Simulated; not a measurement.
**MgTl: changes ranked by their effect on the pressure**

```
CELL_PARAMETERS angstrom
3.63780 0.00000 0.00000
0.00000 3.63780 0.00000
0.00000 0.00000 3.63780
ATOMIC_POSITIONS crystal
Mg 0.00000 0.00000 0.00000
Tl 0.50000 0.50000 0.50000
```

Atoms are numbered in the order listed.

The cell is the one relaxed in the Materials Project (mp-11498), not relaxed further here; entries there can be hypothetical.

Computed with DFT, PBE, all-electron LAPW, scalar-relativistic.

Numerical set-up: a Γ-centred 11×11×11 k mesh, Fermi–Dirac smearing of 0.08 eV, basis error target 1 meV/atom, no spin polarisation.

Spin–orbit coupling is off unless a change turns it on.

In this reference run the pressure is 1.7 GPa (positive in compression). Each change below is made alone, on the same k mesh, with fractional coordinates held unless an atom is moved; x, y and z are the Cartesian axes.

(1) One change shifts the pressure by -3.9 GPa. Which?
A. functional pbesol
B. spin-orbit coupling on
C. no relativity
D. functional lda
E. functional r2scan
F. volume scaled by 0.98

Answers

(1) D. The others give: spin-orbit coupling on, -0.7 GPa; no relativity, +2.4 GPa; volume scaled by 0.98, +0.9 GPa; functional pbesol, -2.2 GPa; functional r2scan, -1.8 GPa.

Run times: 7 timed runs behind this (inputs of 2 atoms) took 7.3 to 59 s of wall time each (median 9.3 s), on one thread of Intel Xeon 6975P-C (Granite Rapids), where recorded. Launch command: `dft run input.yaml --threads 1 --pin off --max-ram 2048MiB --backend cpu --events-out ev --progress --plain --runs-dir out`. Some hosts were shared with other jobs. The program was a development build.
